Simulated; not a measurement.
# AlGaN$_{2}$: zone-centre modes

Method: DFT r2SCAN, scalar-relativistic, plane waves, PAW. Settings: plane waves to 500 eV, k-mesh 12×12×6 (Γ-centred), Gaussian smearing 0.05 eV. No spin polarisation.

The starting cell (relaxed at this level; it needn't be the usual structure):

```
Al Ga N
1.0
     3.14336    0.00000    0.00000
    -1.57168    2.72223    0.00000
     0.00000    0.00000    5.09305
Al Ga N
1 1 2
Direct
  0.00000 0.00000 0.99931
  0.66667 0.33333 0.49730
  0.66667 0.33333 0.11220
  0.00000 0.00000 0.62758
```

Harmonic modes by finite displacements of 0.02 Å, without the LO–TO term.

**Question.** At this geometry, is the structure stable against these modes?

**Answer.** Yes: no mode is imaginary beyond 10 cm⁻¹, and only the three translations lie near zero.

**Question.** List the wavenumbers in cm⁻¹.

**Answer.** 0, 0, 0, 191, 191, 425, 576, 576, 605, 647, 647, 720.

A run of the r2SCAN phonon calculation behind this needed 72 s on 2 threads of Intel Xeon 6975P-C (Granite Rapids), with a peak memory of 0.96 GiB. The host was shared with other jobs. The program was a development build.
